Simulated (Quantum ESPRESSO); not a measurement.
# InRh (Pm-3m) in Quantum ESPRESSO: notebook

Runs on InRh. Level: LDA. Tasks: single point, equation of state.

Everything below comes from runs of Quantum ESPRESSO 7.5. Logs are shortened: lines on timing, memory, paths and dates and some standing lists are left out, and cuts for length are marked.

**1. Starting point**

Symmetry: Pm-3m, No. 221, cubic system. The conventional cell has a = 3.196 Å, b = 3.196 Å, c = 3.196 Å, α = 90.00°, β = 90.00°, γ = 90.00°. In (site symmetry m-3m) is surrounded by 8 Rh at 2.77 Å. Rh (site symmetry m-3m) has 8 In at 2.77 Å as nearest neighbours.

**2. Single point, LDA, 15.34 Å³/atom**

pw.in reads:

```
&CONTROL
  calculation = 'scf'
  prefix = 'pwscf'
  outdir = './tmp'
  pseudo_dir = './pseudo'
  tstress = .true.
  disk_io = 'nowf'
/
&SYSTEM
  ibrav = 0
  nat = 2
  ntyp = 2
  ecutwfc = 56
  ecutrho = 448
  nbnd = 21
  occupations = 'smearing'
  smearing = 'fd'
  degauss = 0.00367493
/
&ELECTRONS
  conv_thr = 4d-10
  electron_maxstep = 120
  mixing_beta = 0.5
/
ATOMIC_SPECIES
In   114.8180 in_lda_v1.4.uspp.F.UPF
Rh   102.9055 rh_lda_v1.4.uspp.F.UPF
CELL_PARAMETERS angstrom
   3.1307572035    0.0000000000    0.0000000000
   0.0000000000    3.1307572035    0.0000000000
   0.0000000000    0.0000000000    3.1307572035
ATOMIC_POSITIONS crystal
In     0.5000000000    0.5000000000    0.5000000000
Rh     0.0000000000    0.0000000000    0.0000000000
K_POINTS automatic
8 8 8 0 0 0
```

Potentials or basis: GBRV 1.5 LDA.

Launch:

```
> OMP_NUM_THREADS=1 mpirun -n 2 pw.x -nk 2 -in pw.in > pw.out
```

pw.out:

```text
This program is part of the open-source Quantum ESPRESSO suite
     for quantum simulation of materials; please cite
[... 13 lines left out ...]
     --------------------
     sticks:   dense  smooth     PW     G-vecs:    dense   smooth      PW
     Sum        1245     621    193                33131    11753    2103

     Using Slab Decomposition

     bravais-lattice index     =            0
     lattice parameter (alat)  =       5.9163  a.u.
     unit-cell volume          =     207.0832 (a.u.)^3
     number of atoms/cell      =            2
     number of atomic types    =            2
     number of electrons       =        28.00
     number of Kohn-Sham states=           21
     kinetic-energy cutoff     =      56.0000  Ry
     charge density cutoff     =     448.0000  Ry
     scf convergence threshold =      4.0E-10
     mixing beta               =       0.5000
     number of iterations used =            8  plain     mixing
     Exchange-correlation=  SLA  PZ   NOGX NOGC
                           (   1   1   0   0   0   0   0)

     celldm(1)=   5.916274  celldm(2)=   0.000000  celldm(3)=   0.000000
     celldm(4)=   0.000000  celldm(5)=   0.000000  celldm(6)=   0.000000

     crystal axes: (cart. coord. in units of alat)
               a(1) = (   1.000000   0.000000   0.000000 )
               a(2) = (   0.000000   1.000000   0.000000 )
               a(3) = (   0.000000   0.000000   1.000000 )

     reciprocal axes: (cart. coord. in units 2 pi/alat)
               b(1) = (  1.000000  0.000000  0.000000 )
               b(2) = (  0.000000  1.000000  0.000000 )
               b(3) = (  0.000000  0.000000  1.000000 )

     PseudoPot. # 1 for In read from file:
     in_lda_v1.4.uspp.F.UPF
     Pseudo is Ultrasoft + core correction, Zval = 13.0
     Generated by new atomic code, or converted to UPF format
     Using radial grid of  889 points,  6 beta functions with:
                l(1) =   0
                l(2) =   0
                l(3) =   1
                l(4) =   1
                l(5) =   2
                l(6) =   2
     Q(r) pseudized with  6 coefficients,  rinner =    1.400   1.400   1.400
                                                       1.400   1.400

     PseudoPot. # 2 for Rh read from file:
     rh_lda_v1.4.uspp.F.UPF
     Pseudo is Ultrasoft + core correction, Zval = 15.0
     Generated by new atomic code, or converted to UPF format
     Using radial grid of  969 points,  7 beta functions with:
                l(1) =   0
                l(2) =   0
                l(3) =   1
                l(4) =   1
                l(5) =   2
                l(6) =   2
                l(7) =   2
     Q(r) pseudized with  8 coefficients,  rinner =    1.200   1.200   1.200
                                                       1.200   1.200

     atomic species   valence    mass     pseudopotential
     In               13.00   114.81800     In( 1.00)
     Rh               15.00   102.90550     Rh( 1.00)

     48 Sym. Ops., with inversion, found

   Cartesian axes

     site n.     atom                  positions (alat units)
         1        In     tau(   1) = (   0.5000000   0.5000000   0.5000000  )
         2        Rh     tau(   2) = (   0.0000000   0.0000000   0.0000000  )

     number of k points=    35  Fermi-Dirac smearing, width (Ry)=  0.0037
                       cart. coord. in units 2pi/alat
        k(    1) = (   0.0000000   0.0000000   0.0000000), wk =   0.0039062
        k(    2) = (   0.0000000   0.0000000   0.1250000), wk =   0.0234375
        k(    3) = (   0.0000000   0.0000000   0.2500000), wk =   0.0234375
        k(    4) = (   0.0000000   0.0000000   0.3750000), wk =   0.0234375
        k(    5) = (   0.0000000   0.0000000  -0.5000000), wk =   0.0117188
        k(    6) = (   0.0000000   0.1250000   0.1250000), wk =   0.0468750
[... 27 lines left out ...]
        k(   34) = (   0.3750000  -0.5000000  -0.5000000), wk =   0.0234375
        k(   35) = (  -0.5000000  -0.5000000  -0.5000000), wk =   0.0039062

     Dense  grid:    33131 G-vectors     FFT dimensions: (  40,  40,  40)

     Smooth grid:    11753 G-vectors     FFT dimensions: (  30,  30,  30)

     Initial potential from superposition of free atoms

     starting charge      25.9999, renormalised to      28.0000

     negative rho (up, down):  5.306E-02 0.000E+00
     Starting wfcs are   21 randomized atomic wfcs

     Self-consistent Calculation

     iteration #  1     ecut=    56.00 Ry     beta= 0.50
     Davidson diagonalization with overlap
     ethr =  1.00E-02,  avg # of iterations =  4.4

     negative rho (up, down):  5.307E-02 0.000E+00

     total energy              =    -303.45090155 Ry
     estimated scf accuracy    <       3.27318650 Ry

     iteration #  2     ecut=    56.00 Ry     beta= 0.50
     Davidson diagonalization with overlap
     ethr =  1.00E-02,  avg # of iterations =  2.0

     negative rho (up, down):  5.118E-02 0.000E+00

     total energy              =    -304.16017218 Ry
     estimated scf accuracy    <       1.53244886 Ry
[... 55 lines left out ...]
     iteration #  9     ecut=    56.00 Ry     beta= 0.50
     Davidson diagonalization with overlap
     ethr =  2.84E-10,  avg # of iterations =  2.6

     negative rho (up, down):  4.989E-02 0.000E+00

     total energy              =    -304.52740648 Ry
     estimated scf accuracy    <          3.5E-09 Ry

     iteration # 10     ecut=    56.00 Ry     beta= 0.50
     Davidson diagonalization with overlap
     ethr =  1.26E-11,  avg # of iterations =  2.9

     negative rho (up, down):  4.989E-02 0.000E+00

     End of self-consistent calculation

          k = 0.0000 0.0000 0.0000 (  1419 PWs)   bands (ev):

   -27.2615 -27.2615 -27.2615   3.7507   3.7507   4.3592   4.3592   4.3592
     7.8153  15.2120  15.2120  17.5840  17.5840  17.5840  23.5256  23.5256
    23.5256  30.4736  31.3118  31.3118  32.7091

          k = 0.0000 0.0000 0.1250 (  1438 PWs)   bands (ev):

   -27.2745 -27.2606 -27.2606   3.7661   3.8262   4.3384   4.3384   4.3673
     8.0992  15.1984  15.2448  17.2706  17.2706  17.5589  22.1572  24.1865
    24.1865  30.7533  31.0030  32.4723  33.0292

          k = 0.0000 0.0000 0.2500 (  1446 PWs)   bands (ev):

   -27.3059 -27.2583 -27.2583   3.8037   4.0073   4.2888   4.2888   4.3872
     8.9423  15.0580  15.1649  16.6607  16.6607  17.4984  20.0782  25.8377
    25.8377  30.3315  30.6329  32.6208  34.9109
[... 55 lines left out ...]
          k = 0.0000 0.3750 0.3750 (  1472 PWs)   bands (ev):

   -27.3288 -27.3275 -27.2496   3.9218   3.9985   4.1698   4.2012   4.5224
    11.8141  14.6903  15.9816  16.2241  16.7754  17.0634  19.1166  22.3569
    24.9862  29.1922  30.7383  31.4100  32.6042

          k = 0.0000 0.3750-0.5000 (  1474 PWs)   bands (ev):

   -27.3404 -27.3266 -27.2485   3.8726   4.0083   4.1490   4.1760   4.5963
    12.1710  14.8352  16.1631  16.3006  16.8385  17.0488  18.6299  22.7949
    23.6247  29.4015  30.5801  31.1384  32.5944

          k = 0.0000-0.5000-0.5000 (  1492 PWs)   bands (ev):

   -27.3388 -27.3388 -27.2474   3.8184   4.0170   4.1368   4.1368   4.6708
    12.2716  15.6538  16.3094  16.3094  16.9919  16.9919  18.3370  22.1555
    22.8260  29.2379  30.6653  30.6653  32.5818

          k = 0.1250 0.1250 0.1250 (  1457 PWs)   bands (ev):

   -27.2735 -27.2719 -27.2719   3.8854   3.8854   4.3051   4.3051   4.3315
     8.6555  15.2999  15.2999  16.7148  17.1422  17.1422  23.2278  23.2278
    23.2644  32.1018  32.1018  32.4668  33.7250

          k = 0.1250 0.1250 0.2500 (  1465 PWs)   bands (ev):

   -27.3034 -27.2702 -27.2696   3.9147   4.0703   4.2328   4.2524   4.3262
     9.4605  15.1928  15.3343  16.4355  16.4914  17.1922  20.9269  24.2754
    24.6601  31.2741  32.1618  32.5086  33.5192

          k = 0.1250 0.1250 0.3750 (  1458 PWs)   bands (ev):
[... 29 lines left out ...]
          k = 0.1250 0.3750 0.3750 (  1473 PWs)   bands (ev):

   -27.3275 -27.3265 -27.2620   3.9353   4.0886   4.1460   4.1683   4.5244
    11.9276  14.7207  15.4746  16.1436  17.2728  17.2985  19.6706  22.2383
    25.0790  27.2140  30.7253  30.9692  32.5873

          k = 0.1250 0.3750-0.5000 (  1466 PWs)   bands (ev):

   -27.3393 -27.3256 -27.2609   3.8901   4.1001   4.1233   4.1502   4.5985
    12.2921  14.7543  15.4062  16.1230  17.4044  17.9642  18.8891  22.5954
    23.7478  27.7322  29.9399  30.7901  32.5998

          k = 0.1250-0.5000-0.5000 (  1468 PWs)   bands (ev):

   -27.3378 -27.3378 -27.2598   3.8432   4.1114   4.1136   4.1136   4.6727
    12.4107  15.3598  15.3598  15.9577  18.2149  18.2149  18.3470  21.8840
    22.8311  28.0390  30.0669  30.0669  33.0243

          k = 0.2500 0.2500 0.2500 (  1457 PWs)   bands (ev):

   -27.2986 -27.2969 -27.2969   4.1306   4.1653   4.1653   4.2069   4.2069
    10.7792  15.3317  15.3317  16.5576  16.5588  16.5588  22.7347  22.7664
    22.7664  29.8305  30.4253  30.4253  32.6056

          k = 0.2500 0.2500 0.3750 (  1467 PWs)   bands (ev):

   -27.3274 -27.2947 -27.2944   4.0289   4.1110   4.1626   4.2185   4.4034
    11.6711  14.7182  15.0566  16.4224  16.9331  17.4500  20.6323  23.2188
    24.4181  27.4604  28.4383  30.9276  32.6058

          k = 0.2500 0.2500-0.5000 (  1472 PWs)   bands (ev):

   -27.3398 -27.2934 -27.2933   3.9846   4.0884   4.1637   4.2237   4.4855
    12.3205  14.1056  14.9301  16.4061  17.0971  18.4542  19.3210  23.6304
    25.7520  26.2872  26.9967  31.3187  32.6066

          k = 0.2500 0.3750 0.3750 (  1475 PWs)   bands (ev):

   -27.3246 -27.3240 -27.2919   3.9643   4.0893   4.0922   4.3095   4.5295
    12.2636  14.5583  14.7441  16.6918  17.5069  18.1199  21.0313  21.8042
    24.5147  25.8202  28.6413  29.0430  32.6055

          k = 0.2500 0.3750-0.5000 (  1466 PWs)   bands (ev):

   -27.3366 -27.3230 -27.2908   3.9301   4.0629   4.0888   4.3239   4.6053
    12.6372  14.3699  14.5760  16.7429  17.7602  19.4082  19.6687  21.9413
    24.1706  25.8566  27.6021  29.5006  31.5861

          k = 0.2500-0.5000-0.5000 (  1460 PWs)   bands (ev):

   -27.3352 -27.3352 -27.2897   3.9017   4.0584   4.0584   4.3437   4.6773
    12.8119  14.4428  14.4428  16.7957  18.3710  19.9542  19.9542  21.0371
    22.8835  26.2577  28.5069  28.5069  30.1536

          k = 0.3750 0.3750 0.3750 (  1457 PWs)   bands (ev):

   -27.3217 -27.3215 -27.3215   3.9758   4.0336   4.0336   4.5345   4.5345
    12.7635  14.2347  14.2347  17.6194  17.6194  19.1844  21.0313  22.7981
    22.7981  26.1647  26.9667  26.9667  30.6325

          k = 0.3750 0.3750-0.5000 (  1472 PWs)   bands (ev):

   -27.3339 -27.3205 -27.3204   3.9610   4.0107   4.0287   4.5365   4.6287
    13.1012  14.0024  14.0558  17.6575  18.0245  20.1796  20.7626  21.4814
    24.5719  25.0710  25.5991  27.6552  29.1728

          k = 0.3750-0.5000-0.5000 (  1480 PWs)   bands (ev):

   -27.3327 -27.3327 -27.3194   3.9587   4.0040   4.0040   4.5827   4.6818
    13.3618  13.8652  13.8652  17.8578  18.3953  19.8607  21.8816  21.8816
    23.1040  25.2055  26.4877  26.4877  27.4221

          k =-0.5000-0.5000-0.5000 (  1472 PWs)   bands (ev):

   -27.3317 -27.3317 -27.3317   3.9819   3.9819   3.9819   4.6837   4.6837
    13.6683  13.6683  13.6683  18.4054  18.4054  19.2537  23.4124  23.4124
    23.4124  24.8948  24.8948  24.8948  26.0508

     the Fermi energy is    18.9155 ev

!    total energy              =    -304.52740649 Ry
     estimated scf accuracy    <          2.4E-11 Ry
     smearing contrib. (-TS)   =      -0.00074987 Ry
     internal energy E=F+TS    =    -304.52665661 Ry

     The total energy is F=E-TS. E is the sum of the following terms:
     one-electron contribution =     -45.61789341 Ry
     hartree contribution      =      50.27761101 Ry
     xc contribution           =     -67.37027285 Ry
     ewald contribution        =    -241.81610136 Ry

     convergence has been achieved in  10 iterations

     Computing stress (Cartesian axis) and pressure

     negative rho (up, down):  4.989E-02 0.000E+00
          total   stress  (Ry/bohr**3)                   (kbar)     P=       51.02
   0.00034681   0.00000000   0.00000000           51.02        0.00        0.00
   0.00000000   0.00034681   0.00000000            0.00       51.02        0.00
   0.00000000   0.00000000   0.00034681            0.00        0.00       51.02

=------------------------------------------------------------------------------=
   JOB DONE.
=------------------------------------------------------------------------------=
```

Wall time 8.5 s (2 MPI ranks of Intel Xeon 6975P-C (Granite Rapids), shared host); peak memory 0.3 GiB.

Results:

```
Free energy            : -4143.3064 eV
Pressure               : 5.1 GPa
Band gap on the k mesh : none (metal or under the smearing width)
```

**3. Single point, LDA, 15.67 Å³/atom**

pw.in: that of step 2 with these lines changed.

```diff
@@ -28,5 +28,5 @@
 CELL_PARAMETERS angstrom
-   3.1307572035    0.0000000000    0.0000000000
-   0.0000000000    3.1307572035    0.0000000000
-   0.0000000000    0.0000000000    3.1307572035
+   3.1528055158    0.0000000000    0.0000000000
+   0.0000000000    3.1528055158    0.0000000000
+   0.0000000000    0.0000000000    3.1528055158
 ATOMIC_POSITIONS crystal
```

Potentials or basis: GBRV 1.5 LDA.

Launch:

```
> OMP_NUM_THREADS=1 mpirun -n 2 pw.x -nk 2 -in pw.in > pw.out
```

Run time: 8.5 s. Hardware: 2 MPI ranks of Intel Xeon 6975P-C (Granite Rapids), shared host; peak memory 0.3 GiB.

Results (log left out):

```
Free energy            : -4143.3193 eV
Pressure               : 0.8 GPa
Band gap on the k mesh : none (metal or under the smearing width)
```

**4. Single point, LDA, 16.00 Å³/atom**

pw.in: that of step 3 with these lines changed.

```diff
@@ -28,5 +28,5 @@
 CELL_PARAMETERS angstrom
-   3.1528055158    0.0000000000    0.0000000000
-   0.0000000000    3.1528055158    0.0000000000
-   0.0000000000    0.0000000000    3.1528055158
+   3.1745496893    0.0000000000    0.0000000000
+   0.0000000000    3.1745496893    0.0000000000
+   0.0000000000    0.0000000000    3.1745496893
 ATOMIC_POSITIONS crystal
```

Launch:

```
> OMP_NUM_THREADS=1 mpirun -n 2 pw.x -nk 2 -in pw.in > pw.out
```

It took 8.6 s on 2 MPI ranks of Intel Xeon 6975P-C (Granite Rapids), shared host; peak memory 0.3 GiB.

The run converged. Its results:

* Free energy: -4143.3156 eV
* Pressure: -3.0 GPa
* Band gap on the k mesh: none (metal or under the smearing width)

**5. Single point, LDA, 16.32 Å³/atom**

pw.in: that of step 4 with these lines changed.

```diff
@@ -28,5 +28,5 @@
 CELL_PARAMETERS angstrom
-   3.1745496893    0.0000000000    0.0000000000
-   0.0000000000    3.1745496893    0.0000000000
-   0.0000000000    0.0000000000    3.1745496893
+   3.1960000000    0.0000000000    0.0000000000
+   0.0000000000    3.1960000000    0.0000000000
+   0.0000000000    0.0000000000    3.1960000000
 ATOMIC_POSITIONS crystal
```

Launch:

```
> OMP_NUM_THREADS=1 mpirun -n 2 pw.x -nk 2 -in pw.in > pw.out
```

It took 9.2 s on 2 MPI ranks of Intel Xeon 6975P-C (Granite Rapids), shared host; peak memory 0.3 GiB.

The run converged. Its results:

* Free energy: -4143.2972 eV
* Pressure: -6.4 GPa
* Band gap on the k mesh: none (metal or under the smearing width)

**6. Single point, LDA, 16.65 Å³/atom**

pw.in: that of step 5 with these lines changed.

```diff
@@ -28,5 +28,5 @@
 CELL_PARAMETERS angstrom
-   3.1960000000    0.0000000000    0.0000000000
-   0.0000000000    3.1960000000    0.0000000000
-   0.0000000000    0.0000000000    3.1960000000
+   3.2171661798    0.0000000000    0.0000000000
+   0.0000000000    3.2171661798    0.0000000000
+   0.0000000000    0.0000000000    3.2171661798
 ATOMIC_POSITIONS crystal
```

Potentials or basis: GBRV 1.5 LDA.

Launch:

```
> OMP_NUM_THREADS=1 mpirun -n 2 pw.x -nk 2 -in pw.in > pw.out
```

Run time: 9.4 s. Hardware: 2 MPI ranks of Intel Xeon 6975P-C (Granite Rapids), shared host; peak memory 0.32 GiB.

Results (log left out):

| Quantity | Value |
| --- | --- |
| Free energy | -4143.2659 eV |
| Pressure | -9.3 GPa |
| Band gap on the k mesh | none (metal or under the smearing width) |

**7. Single point, LDA, 16.98 Å³/atom**

pw.in: that of step 6 with these lines changed.

```diff
@@ -28,5 +28,5 @@
 CELL_PARAMETERS angstrom
-   3.2171661798    0.0000000000    0.0000000000
-   0.0000000000    3.2171661798    0.0000000000
-   0.0000000000    0.0000000000    3.2171661798
+   3.2380574546    0.0000000000    0.0000000000
+   0.0000000000    3.2380574546    0.0000000000
+   0.0000000000    0.0000000000    3.2380574546
 ATOMIC_POSITIONS crystal
```

Launch:

```
> OMP_NUM_THREADS=1 mpirun -n 2 pw.x -nk 2 -in pw.in > pw.out
```

Wall time 9.5 s (2 MPI ranks of Intel Xeon 6975P-C (Granite Rapids), shared host); peak memory 0.32 GiB.

The run converged. Its results:

- Free energy: -4143.2234 eV
- Pressure: -11.9 GPa
- Band gap on the k mesh: none (metal or under the smearing width)

**8. Single point, LDA, 17.30 Å³/atom**

pw.in: that of step 7 with these lines changed.

```diff
@@ -28,5 +28,5 @@
 CELL_PARAMETERS angstrom
-   3.2380574546    0.0000000000    0.0000000000
-   0.0000000000    3.2380574546    0.0000000000
-   0.0000000000    0.0000000000    3.2380574546
+   3.2586825805    0.0000000000    0.0000000000
+   0.0000000000    3.2586825805    0.0000000000
+   0.0000000000    0.0000000000    3.2586825805
 ATOMIC_POSITIONS crystal
```

Launch:

```
> OMP_NUM_THREADS=1 mpirun -n 2 pw.x -nk 2 -in pw.in > pw.out
```

Run time: 9.8 s. Hardware: 2 MPI ranks of Intel Xeon 6975P-C (Granite Rapids), shared host; peak memory 0.32 GiB.

The run converged. Its results:

```yaml
Free_energy: -4143.1710 eV
Pressure: -14.2 GPa
Band_gap_on_the_k_mesh: none (metal or under the smearing width)
```

**9. Equation of state, LDA**

Potentials or basis: GBRV 1.5 LDA.

No new run: the results of the series are fitted here.

What came out:

```yaml
Equilibrium_volume: 15.75 Å³/atom
Bulk_modulus: 191 GPa
Pressure_derivative_of_the_bulk_modulus: 5.3
```

Energy against volume, from the lowest point:
```csv
volume (Å³/atom),energy (meV/atom)
15.343,6.44
15.670,0.00
15.996,1.87
16.323,11.08
16.649,26.72
16.976,47.97
17.302,74.17
```
